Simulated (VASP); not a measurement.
# SiS₂: restarted molecular dynamics, 2 variants

SiS₂, Ibam (no. 72), 12 atoms in the cell. PBE, molecular dynamics; PAW potentials S, Si (PBE set).

| Restart from | Temperature at the end (K) | The same without a restart (K) | Potential energy at the end (eV/atom) | The same without a restart (eV/atom) | Electronic steps in the first step after the restart | Time (s) |
|---|---|---|---|---|---|---|
| CONTCAR with velocities, WAVECAR read | 1000.0 | 1000.0 | -5.11442 | -5.11442 | 5 | 243 |
| CONTCAR with velocities, no WAVECAR | 1000.0 | 1000.0 | -5.11442 | -5.11442 | 17 | 367 |

Limits: 120 fs of 12 atoms are too short for converged averages.

## Input of the first row

INCAR.step1:
```
ALGO     = Normal         # electronic algorithm
EDIFF    = 1E-6           # SCF threshold, eV
ENCUT    = 260            # plane-wave cutoff, eV
GGA      = PE             # functional
IBRION   = 0              # ionic algorithm
ISIF     = 2              # what is computed and relaxed
ISMEAR   = 0              # smearing method
ISYM     = 0            
KPAR     = 2            
LASPH    = True           # aspherical terms in the spheres
LCHARG   = False          # write CHGCAR
LREAL    = Auto         
LWAVE    = True           # write WAVECAR
MDALGO   = 2            
NELM     = 60             # most SCF steps
NELMIN   = 4            
NSW      = 30             # ionic steps
POTIM    = 2.0            # step
PREC     = Normal         # precision mode
RANDOM_SEED= 161999 0 0   
SIGMA    = 0.05           # smearing width, eV
SMASS    = 0            
TEBEG    = 1000          
```

INCAR.step2, as INCAR.step1 but for:
```
- LWAVE = True
+ LWAVE = False
```

KPOINTS:
```
k-points
0
Monkhorst-Pack
  2 1 2
```

POSCAR.step1:
```
SiS2
1.0
    5.5640000000      0.0000000000      0.0000000000
    0.0000000000      9.5450000000      0.0000000000
    0.0000000000      0.0000000000      5.5520000000
S Si
8 4
Direct
    0.2088000000      0.8818000000      0.5000000000
    0.2912000000      0.6182000000      0.0000000000
    0.7912000000      0.8818000000      0.0000000000
    0.7088000000      0.6182000000      0.5000000000
    0.7088000000      0.3818000000      0.0000000000
    0.7912000000      0.1182000000      0.5000000000
    0.2912000000      0.3818000000      0.5000000000
    0.2088000000      0.1182000000      0.0000000000
    0.0000000000      0.0000000000      0.2500000000
    0.0000000000      0.0000000000      0.7500000000
    0.5000000000      0.5000000000      0.7500000000
    0.5000000000      0.5000000000      0.2500000000
```

Commands (each step's output is kept before the next begins):
```
cat potpaw_PBE.64/S/POTCAR potpaw_PBE.64/Si/POTCAR > POTCAR
cp INCAR.step1 INCAR
cp POSCAR.step1 POSCAR
mpirun -np 2 vasp_std > vasp.out
cp CONTCAR POSCAR
cp INCAR.step2 INCAR
mpirun -np 2 vasp_std > vasp.out
```

Changes of the last row against the first:
```
(step 1)
- LWAVE = True
+ LWAVE = False
```

VASP 6.6.1 took 243 s on 2 cores (AMD EPYC 7R43 (Zen 3)), a shared host.
